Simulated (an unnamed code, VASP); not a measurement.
## Cross-check of Mo32N (interstitial N in bcc Mo, hop from an octahedral to the next octahedral site) between VASP and the unnamed code

One calculation is typed for both programs; each brings its own data sets. How far apart do they land? The unnamed-code run is a path of several images between two structures; VASP solves one of them, and the two are compared there.

Method: plane waves, with VASP 6.6.1 beside it; PBE with D3(BJ), in the unnamed code.

### Step 1. The starting structure

The cell holds 33 atoms: 32 Mo and 1 N. Its edges and angles: a = 8.856 Å, b = 8.856 Å, c = 8.856 Å, α = 60.0°, β = 60.0°, γ = 60.0°. It derives from Mo (Mo (Im-3m)). Nearest the centre at fractional (0.375, 0.375, 0.625): N33 at 0.00 Å, Mo29 at 1.93 Å, Mo7 at 1.93 Å, Mo8 at 2.16 Å, Mo22 at 2.16 Å, Mo14 at 2.16 Å, Mo4 at 2.16 Å, Mo15 at 3.50 Å.

### Step 2. The unnamed code: path of images, PBE with D3(BJ)

The unnamed code runs on its default PAW (the set named soft_2) files.

A single point takes one fixed geometry, so differences don't come from the geometry; what else differs is listed under the comparison.

input.yaml reads:

```yaml
crystal:
  lattice:
    - [0.0, 6.26207933, 6.26207933]
    - [6.26207933, 0.0, 6.26207933]
    - [6.26207933, 6.26207933, 0.0]
  atoms:
    - { symbol: Mo, position: [-0.006675458, -0.006675458, 0.006675458] }
    - { symbol: Mo, position: [0.121664697, 0.121664697, 0.132254871] }
    - { symbol: Mo, position: [0.251466617, 0.251466617, 0.248533383] }
    - { symbol: Mo, position: [0.375, 0.375, 0.380917418] }
    - { symbol: Mo, position: [-0.001466617, -0.001466617, 0.501466617] }
    - { symbol: Mo, position: [0.121664697, 0.121664697, 0.624415735] }
    - { symbol: Mo, position: [0.221270019, 0.221270019, 0.778729981] }
    - { symbol: Mo, position: [0.375, 0.375, 0.869082582] }
    - { symbol: Mo, position: [-0.0006875, 0.499049606, 0.0006875] }
    - { symbol: Mo, position: [0.128520508, 0.621479492, 0.125] }
    - { symbol: Mo, position: [0.250950394, 0.7506875, 0.2493125] }
    - { symbol: Mo, position: [0.374415735, 0.882254871, 0.371664697] }
    - { symbol: Mo, position: [-0.0006875, 0.499049606, 0.500950394] }
    - { symbol: Mo, position: [0.130917418, 0.619082582, 0.625] }
    - { symbol: Mo, position: [0.250950394, 0.7506875, 0.749049606] }
    - { symbol: Mo, position: [0.375584265, 0.867745129, 0.878335303] }
    - { symbol: Mo, position: [0.499049606, -0.0006875, 0.0006875] }
    - { symbol: Mo, position: [0.621479492, 0.128520508, 0.125] }
    - { symbol: Mo, position: [0.7506875, 0.250950394, 0.2493125] }
    - { symbol: Mo, position: [0.882254871, 0.374415735, 0.371664697] }
    - { symbol: Mo, position: [0.499049606, -0.0006875, 0.500950394] }
    - { symbol: Mo, position: [0.619082582, 0.130917418, 0.625] }
    - { symbol: Mo, position: [0.7506875, 0.250950394, 0.749049606] }
    - { symbol: Mo, position: [0.867745129, 0.375584265, 0.878335303] }
    - { symbol: Mo, position: [0.498533383, 0.498533383, 0.001466617] }
    - { symbol: Mo, position: [0.628335303, 0.628335303, 0.117745129] }
    - { symbol: Mo, position: [0.756675458, 0.756675458, 0.243324542] }
    - { symbol: Mo, position: [0.875, 0.875, 0.378520508] }
    - { symbol: Mo, position: [0.528729981, 0.528729981, 0.471270019] }
    - { symbol: Mo, position: [0.628335303, 0.628335303, 0.625584265] }
    - { symbol: Mo, position: [0.751466617, 0.751466617, 0.748533383] }
    - { symbol: Mo, position: [0.875, 0.875, 0.871479492] }
    - { symbol: "N", position: [0.375, 0.375, 0.625] }
basis:
  ecutwfc: 420
  xc_grid: 2
hamiltonian:
  xc: pbe
  dispersion: d3bj
kpoints:
  mp_grid: { grid: [4, 4, 4] }
scf:
  occupations: { method: methfessel_paxton, width: 0.1 }
  max_iter: 120
output:
  forces: true
neb:
  images: 3
  f_tol: 0.04
  climbing: true
  initial_path: idpp
  max_iterations: 45
  order_check: false
  final_atoms:
    - { symbol: Mo, position: [0.002838411, -0.001261413, 0.001261413] }
    - { symbol: Mo, position: [0.125784584, 0.122271958, 0.124794784] }
    - { symbol: Mo, position: [0.248733758, 0.245403274, 0.247926099] }
    - { symbol: Mo, position: [0.403047919, 0.345008624, 0.347531449] }
    - { symbol: Mo, position: [-0.004017358, 0.005993412, 0.500677215] }
    - { symbol: Mo, position: [0.125268385, 0.123051146, 0.625310983] }
    - { symbol: Mo, position: [0.249317955, 0.254656094, 0.745343906] }
    - { symbol: Mo, position: [0.373367525, 0.374689017, 0.876948854] }
    - { symbol: Mo, position: [-0.004017358, 0.49815439, 0.008516237] }
    - { symbol: Mo, position: [0.125268385, 0.622788157, 0.125573971] }
    - { symbol: Mo, position: [0.249317955, 0.74282108, 0.25717892] }
    - { symbol: Mo, position: [0.373367525, 0.874426029, 0.377211843] }
    - { symbol: Mo, position: [0.005235463, 0.498738587, 0.501261413] }
    - { symbol: Mo, position: [0.095587992, 0.652468551, 0.654991376] }
    - { symbol: Mo, position: [0.249902153, 0.752073901, 0.754596726] }
    - { symbol: Mo, position: [0.372851326, 0.875205216, 0.877728042] }
    - { symbol: Mo, position: [0.4957975, -0.001261413, 0.001261413] }
    - { symbol: Mo, position: [0.630993403, 0.117063139, 0.119585965] }
    - { symbol: Mo, position: [0.75657278, 0.245403274, 0.247926099] }
    - { symbol: Mo, position: [0.872851326, 0.375205216, 0.377728042] }
    - { symbol: Mo, position: [0.502653269, -0.008516237, 0.50184561] }
    - { symbol: Mo, position: [0.625005397, 0.123051146, 0.625310983] }
    - { symbol: Mo, position: [0.749317955, 0.252259043, 0.747740957] }
    - { symbol: Mo, position: [0.873630514, 0.374689017, 0.876948854] }
    - { symbol: Mo, position: [0.502653269, 0.499322785, -0.005993412] }
    - { symbol: Mo, position: [0.625005397, 0.622788157, 0.125573971] }
    - { symbol: Mo, position: [0.749317955, 0.745218131, 0.254781869] }
    - { symbol: Mo, position: [0.873630514, 0.874426029, 0.377211843] }
    - { symbol: Mo, position: [0.493400448, 0.498738587, 0.501261413] }
    - { symbol: Mo, position: [0.625784584, 0.622271958, 0.624794784] }
    - { symbol: Mo, position: [0.742063131, 0.752073901, 0.754596726] }
    - { symbol: Mo, position: [0.867642508, 0.880414035, 0.882936861] }
    - { symbol: "N", position: [0.249317955, 0.498738587, 0.501261413] }
```

On the command line:

```
$ dft run input.yaml --threads 4 --pin off --max-ram 14131MiB --backend cpu --events-out ev --progress --plain --runs-dir out
```

Numbers of over 12 decimals in the logs are rounded to 6 here.

The log of the run:

```text
Warning: neb: disabling space-group detection — the band's intermediate images generally break the endpoint symmetry, so no spatial operation reduces the k-mesh or symmetrises the density, except that a semilocal band can use its path's symmetry ahead of convergence; time reversal is kept, so that k and −k are solved as one point where they differ and the mesh holds both, and exact exchange and, on two spinor compone [...]
Engine: dft, aarch64-unknown-linux-gnu
Pseudopotentials: kind: paw
Pseudopotential: Mo, paw, valence charge 14, recommended cutoff 420 eV (normal), Mo.paw
Pseudopotential: N, paw, valence charge 5, recommended cutoff 420 eV (normal), N.paw
Functional definition: PBE
  parameter kappa = 0.804
  parameter beta = 0.066725
  exchange = pbe_x(kappa = kappa, mu = beta*pi^2/3)
  correlation = pbe_c(beta = beta)
NEB image 0
Crystal: 33 atoms, lattice volume = 491.118 Å³
Basis set: ecut = 420 eV, 9577 PW (Γ), exchange–correlation on 120×120×120 points (8 copies of the dense FFT grid, shifted against one another)
Bands: 272, of which v1, the nominal top of the filled ones, is band 227 counted from 1 (226 counted from 0)
Symmetry: 1 space group operations
k-points: 36 of 64 (time reversal used)
Non-local potential: Mo, projectors of the file, l = 0: 3, l = 1: 2, l = 2: 2, l = 3: 1
Non-local potential: N, projectors of the file, l = 0: 2, l = 1: 2, l = 2: 1
PAW form: soft (Blöchl's): semilocal exchange-correlation on the pseudo side does not see the compensation charge
PAW one-centre angular grid: Mo, 590 points (default); XC on 64 Gauss nodes
PAW one-centre angular grid: N, 110 points (default); XC on 64 Gauss nodes
Initial density: superposition of atomic densities (neutral atoms: chi_scale 0, normalization atom), corrected by the library's trained network
Initial wavefunctions: pseudopotential atomic-orbital guess
Functional: x = pbe(κ = 0.804, μ = 0.219515), c = pbe(β = 0.066725)
SCF iter   1: F=—  HF=-158998.994438 eV  |F-HF|=—  |Δ(HF+E_count)|=         —  Δρ=6.21e-3  dr2=5.22e-1  ethr=1.77e-3  ⟨swp⟩=4.4  Hψ=32037  notcnv=0
preconditioner: auto → Kerker (q_TF=auto, 2.692 Å⁻¹)  [metal: Δε(μ)=0.014 eV  Ē_g=4.584 eV  σ=0.100 eV  W_gap=0.11  n_scr=168 (ndim 8)  ℏωp=23.5 eV  f_vac=0.000  D(μ)=21.81/eV (n_scr^D=168)]
SCF iter   2: F=—  HF=-158998.969897 eV  |F-HF|=—  |Δ(HF+E_count)|=   2.45e-2  S|Δr|=    0.00e0  Δρ=3.20e-3  dr2=1.38e-1  ethr=1.15e-4  ⟨swp⟩=1.0  Hψ=11268  notcnv=0
SCF iter   3: F=—  HF=-158998.959605 eV  |F-HF|=—  |Δ(HF+E_count)|=   1.03e-2  S|Δr|=    0.00e0  Δρ=4.51e-4  dr2=1.96e-3  ethr=3.05e-5  ⟨swp⟩=2.0  Hψ=10470  notcnv=0
SCF iter   4: F=—  HF=-158998.959416 eV  |F-HF|=—  |Δ(HF+E_count)|=   1.89e-4  S|Δr|=    0.00e0  Δρ=1.01e-4  dr2=1.22e-4  ethr=4.32e-7  ⟨swp⟩=2.0  Hψ=12268  notcnv=0
SCF iter   5: F=—  HF=-158998.959395 eV  |F-HF|=—  |Δ(HF+E_count)|=   2.08e-5  S|Δr|=    0.00e0  Δρ=3.54e-5  dr2=8.80e-6  ethr=2.70e-8  ⟨swp⟩=2.0  Hψ=12261  notcnv=0
SCF iter   6: F=—  HF=-158998.957197 eV  |F-HF|=—  |Δ(HF+E_count)|=   2.20e-3  S|Δr|=    0.00e0  Δρ=7.03e-6  dr2=3.36e-7  ethr=1.94e-9  ⟨swp⟩=2.0  Hψ=13053  notcnv=0
SCF iter   7: F=-158998.957197 eV  HF=-158998.957197 eV  |F-HF|=4.57e-9  |Δ(HF+E_count)|=   3.08e-8  S|Δr|=    0.00e0  Δρ=1.64e-6  dr2=1.22e-8  ethr=2.21e-11  ⟨swp⟩=4.0  Hψ=29683  notcnv=0
SCF 1 converged in 7 iterations: F = -158998.957197 eV  dr2 = 1.22e-8
  greatest PAW one-centre occupation: 0.998 electrons in one spin orbital (limit 2), on the Mo atom at site 6 (counted from 0), in its partial waves of l = 0
NSCF: frozen V_eff on 36 k-points
NEB image 4
SCF iter   1: F=—  HF=-158998.994472 eV  |F-HF|=—  |Δ(HF+E_count)|=         —  Δρ=6.21e-3  dr2=5.23e-1  ethr=1.77e-3  ⟨swp⟩=4.4  Hψ=32039  notcnv=0
preconditioner: auto → Kerker (q_TF=auto, 2.692 Å⁻¹)  [metal: Δε(μ)=0.014 eV  Ē_g=4.584 eV  σ=0.100 eV  W_gap=0.11  n_scr=168 (ndim 8)  ℏωp=23.5 eV  f_vac=0.000  D(μ)=21.80/eV (n_scr^D=168)]
SCF iter   2: F=—  HF=-158998.969894 eV  |F-HF|=—  |Δ(HF+E_count)|=   2.46e-2  S|Δr|=    0.00e0  Δρ=3.20e-3  dr2=1.38e-1  ethr=1.15e-4  ⟨swp⟩=1.0  Hψ=11268  notcnv=0
SCF iter   3: F=—  HF=-158998.959613 eV  |F-HF|=—  |Δ(HF+E_count)|=   1.03e-2  S|Δr|=    0.00e0  Δρ=4.52e-4  dr2=1.98e-3  ethr=3.05e-5  ⟨swp⟩=2.0  Hψ=10470  notcnv=0
SCF iter   4: F=—  HF=-158998.959424 eV  |F-HF|=—  |Δ(HF+E_count)|=   1.89e-4  S|Δr|=    0.00e0  Δρ=1.01e-4  dr2=1.21e-4  ethr=4.36e-7  ⟨swp⟩=2.0  Hψ=12268  notcnv=0
[...]
k-point 35: bands = [... 223 lower, 21.3290, 21.4280, 21.6312, 21.6527, 21.8291, 21.9144, 21.9314, 21.9326, ... 41 higher]
this run last wrote the band of iteration 7 to <dir>
--- NEB band (5 images, 7 band iterations, 146 SCF iterations) ---
  forward barrier  = 0.861554 eV
  backward barrier = 0.861554 eV
  lagrangian_above_aufbau_ev (what the smearing adds, to first order; not taken off the barriers): saddle image -0.003911 eV, end points -0.003177 and -0.003177 eV
  climbing image's point = of an order that was not read
  energies are F+E_penalty+E_count in eV, relative to image 0
  image     s (Å)  Δ vs image 0  max|band force component| (eV/Å)
      0    0.0000      0.000000                                 —
      1    0.4576      0.435143                          1.593e-2
  *   2    0.9151      0.861554                          1.869e-2
      3    1.3722      0.434677                          2.088e-2
      4    1.8293      0.000000                                 —
  climbing-image geometry (image 2):
  cell:  # Å, volume = 491.1178 Å³
    - [0.0, 6.26207933, 6.26207933]
    - [6.26207933, 0.0, 6.26207933]
    - [6.26207933, 6.26207933, 0.0]
  atoms:
    - { symbol: Mo, position: [-0.00248989, -0.00357946, 0.00361225] }
    - { symbol: Mo, position: [0.122351, 0.119964, 0.131496] }
    - { symbol: Mo, position: [0.250491, 0.246961, 0.246210] }
    - { symbol: Mo, position: [0.386355, 0.362711, 0.356845] }
    - { symbol: Mo, position: [-0.0048372, 0.00528519, 0.501585] }
    - { symbol: Mo, position: [0.124808, 0.123492, 0.624227] }
    - { symbol: Mo, position: [0.237946, 0.230600, 0.769412] }
    - { symbol: Mo, position: [0.375527, 0.373605, 0.876659] }
    - { symbol: Mo, position: [-0.00131674, 0.497976, 0.00284071] }
    - { symbol: Mo, position: [0.126152, 0.622972, 0.125559] }
    - { symbol: Mo, position: [0.248790, 0.750410, 0.249621] }
    - { symbol: Mo, position: [0.373346, 0.876558, 0.375676] }
    - { symbol: Mo, position: [-0.00157709, 0.500101, 0.499932] }
    - { symbol: Mo, position: [0.105925, 0.643154, 0.637263] }
    - { symbol: Mo, position: [0.250990, 0.750183, 0.750617] }
    - { symbol: Mo, position: [0.373836, 0.868472, 0.880026] }
    - { symbol: Mo, position: [0.498135, -0.000688818, 0.000718228] }
    - { symbol: Mo, position: [0.626835, 0.122299, 0.122645] }
    - { symbol: Mo, position: [0.751766, 0.249405, 0.249840] }
    - { symbol: Mo, position: [0.880699, 0.375288, 0.373180] }
    - { symbol: Mo, position: [0.499487, -0.00282549, 0.502042] }
    - { symbol: Mo, position: [0.625843, 0.123290, 0.626359] }
    - { symbol: Mo, position: [0.749562, 0.250722, 0.749302] }
    - { symbol: Mo, position: [0.872557, 0.375758, 0.876457] }
    - { symbol: Mo, position: [0.502003, 0.498446, -0.00525349] }
    - { symbol: Mo, position: [0.625628, 0.624282, 0.123418] }
    - { symbol: Mo, position: [0.752514, 0.751519, 0.248513] }
    - { symbol: Mo, position: [0.874726, 0.874394, 0.376987] }
    - { symbol: Mo, position: [0.518412, 0.511002, 0.489024] }
    - { symbol: Mo, position: [0.629182, 0.626797, 0.624686] }
    - { symbol: Mo, position: [0.743627, 0.753817, 0.753077] }
    - { symbol: Mo, position: [0.871804, 0.877331, 0.877698] }
    - { symbol: N, position: [0.312169, 0.436984, 0.563039] }
```

The job ended after 68 min (4 threads of Arm Neoverse V1, shared host; peak memory 10 GiB).

Reading the cycles: dr2 is the Hartree energy of the density residual (eV), the measure of convergence; HF is the Harris–Foulkes estimate of the energy, which meets the free energy F at convergence.

### Step 3. VASP: single point, PBE with D3(BJ)

The same cell, functional, mesh and smearing now go to VASP, with its own data sets.

Lines of VASP's logs that name or quote its potential files are left out.

INCAR reads:

```
SYSTEM = Mo32N
PREC = Accurate
ENCUT = 520
EDIFF = 1E-06
NELM = 120
ISMEAR = 1
SIGMA = 0.1
LREAL = Auto
ALGO = Normal
GGA = PE
IVDW = 12
NBANDS = 264
LASPH = .TRUE.
LORBIT = 11
LWAVE = .FALSE.
LCHARG = .FALSE.
ISIF = 2
GGA_COMPAT = .FALSE.
KPAR = 4
```

POSCAR reads:

```
Mo32N
1.0
    0.0000000000      6.2620793337      6.2620793337
    6.2620793337      0.0000000000      6.2620793337
    6.2620793337      6.2620793337      0.0000000000
Mo N
32 1
Direct
    0.9933245416      0.9933245416      0.0066754051
    0.1216646529      0.1216646529      0.1322548586
    0.2514665789      0.2514665789      0.2485333679
    0.3749999601      0.3749999601      0.3809174035
    0.9985333413      0.9985333413      0.5014666055
    0.1216646529      0.1216646529      0.6244157292
    0.2212699930      0.2212699930      0.7787299538
    0.3749999601      0.3749999601      0.8690825699
    0.9993124622      0.4990495569      0.0006874846
    0.1285204894      0.6214794308      0.1249999867
    0.2509503633      0.7506874580      0.2493124888
    0.3744157026      0.8822548320      0.3716646795
    0.9993124622      0.4990495569      0.5009503899
    0.1309173769      0.6190825433      0.6249999867
    0.2509503633      0.7506874580      0.7490495835
    0.3755842176      0.8677450882      0.8783352939
    0.4990495569      0.9993124622      0.0006874846
    0.6214794308      0.1285204894      0.1249999867
    0.7506874580      0.2509503633      0.2493124888
    0.8822548320      0.3744157026      0.3716646795
    0.4990495569      0.9993124622      0.5009503899
    0.6190825433      0.1309173769      0.6249999867
    0.7506874580      0.2509503633      0.7490495835
    0.8677450882      0.3755842176      0.8783352939
    0.4985333413      0.4985333413      0.0014666055
    0.6283352673      0.6283352673      0.1177451148
    0.7566753786      0.7566753786      0.2433245682
    0.8749999601      0.8749999601      0.3785205159
    0.5287299272      0.5287299272      0.4712700196
    0.6283352673      0.6283352673      0.6255842442
    0.7514665789      0.7514665789      0.7485333679
    0.8749999601      0.8749999601      0.8714794574
    0.3749999601      0.3749999601      0.6249999867
```

KPOINTS reads:

```
Automatic mesh
0
Gamma
4 4 4
0 0 0
```

PAW data sets: Mo_sv and N (PBE family, release 64).

On the command line:

```
$ mpirun -np 4 vasp_std
```

The log of the run:

```text
[banner, memory and clock lines left out]
running    4 mpi-ranks, on    1 nodes
[...]
LDA part: xc-table for (Slater+PW92), standard interpolation
 POSCAR, INCAR and KPOINTS ok, starting setup
[...]
entering main loop
       N       E                     dE             d eps       ncg     rms          rms(c)
DAV:   1     0.622520593069E+04    0.62252E+04   -0.28048E+05  6864   0.183E+03
DAV:   2    -0.536447931023E+02   -0.62789E+04   -0.61358E+04  7160   0.591E+02
DAV:   3    -0.367133935497E+03   -0.31349E+03   -0.30176E+03  9200   0.118E+02
DAV:   4    -0.378906371733E+03   -0.11772E+02   -0.11460E+02  8272   0.165E+01
[...]
DAV:  16    -0.356750374061E+03    0.30642E-04   -0.15868E-04  9136   0.268E-02    0.146E-02
DAV:  17    -0.356750373906E+03    0.15501E-06   -0.21647E-05  6856   0.114E-02    0.972E-03
DAV:  18    -0.356750373730E+03    0.17666E-06   -0.15150E-06  5016   0.410E-03
   1 F= -.38049263E+03 E0= -.38049278E+03  d E =0.457049E-03
```

From OUTCAR (step 3):

```text
 Edisp (eV)  -23.74226

  Total       8.03657     8.03657    29.29791     0.00000     0.00000     0.00000
  in kB      26.21777    26.21777    95.57878     0.00000     0.00000     0.00000
  external pressure =       49.34 kB  Pullay stress =        0.00 kB

 POSITION                                       TOTAL-FORCE (eV/Angst)
 -----------------------------------------------------------------------------------
      6.26208      6.26208     12.44055        -0.000000     -0.000000      0.004815
      1.59006      1.59006      1.52375         0.005252      0.005252     -0.002460
      3.13104      3.13104      3.14941        -0.000000      0.000000      0.002391
      4.73361      4.73361      4.69656        -0.009761     -0.009761      0.000000
      9.39312      9.39312     12.50579        -0.000000      0.000000     -0.002391
      4.67201      4.67201      1.52375        -0.005252     -0.005252     -0.002460
      6.26208      6.26208      2.77122        -0.000000     -0.000000      0.003595
      7.79054      7.79054      4.69656         0.009761      0.009761      0.000000
      3.12939      6.26208      9.38286        -0.001432      0.000000     -0.000130
      4.67451      1.58757      4.69656        -0.003463      0.003463      0.000000
      6.26208      3.13269      6.27234        -0.000000      0.001432      0.000130
      7.85214      4.67201      7.86937         0.005252     -0.005252      0.002460
      6.26208      9.39477      9.38286        -0.000000      0.001432     -0.000130
      7.79054      4.73361      4.69656         0.009761     -0.009761      0.000000
[...]
-----------------------------------------------------------------------------------
    total drift:                                0.009086      0.009086      0.000415

  FREE ENERGIE OF THE ION-ELECTRON SYSTEM (eV)
  ---------------------------------------------------
  free  energy   TOTEN  =      -380.4926297975 eV

  energy  without entropy=     -380.4930868461  energy(sigma->0) =     -380.49278215

[... 2 further parts left out ...]
[key lines of the parts left out:]
E-fermi :  13.0732
```

This run has no spin polarisation, so a moment on Mo, if there is one, isn't seen. Its electron count is odd, so without a moment it is a metal by construction.

### Step 4. Comparison

Known differences besides the potentials themselves: the cutoff is 420 eV in the unnamed code and 520 eV in VASP (PREC = Accurate, projectors in real space). Total energies have different zeros and are not compared.

The largest component of a force difference here is 9 meV/Å.

### Step 5. Outcome

```
r.m.s. force difference (single point, PBE with D3(BJ)) : 3.6 meV/Å
```

**Reading.** The r.m.s. force difference is 3.6 meV/Å (single point, PBE with D3(BJ)), within the 12 meV/Å picked in this series as the mark of a large difference. How closely two codes agree says nothing of how well the functional describes the real material.

[Lines on the potential files, build, host, timing and source positions are cut from VASP's logs without a mark.]

[Logs are printed without paths, hosts, clocks, repeated set-up lines and the standing remarks that a program may print on its own settings, such as how far it seeks lower states.]

[Hosts, paths, dates, database ids (printed as entryN), source tags and the programs' standing remarks are cut or masked in the printed files.]

[VASP runs that did not converge can be left out without a line of their own.]
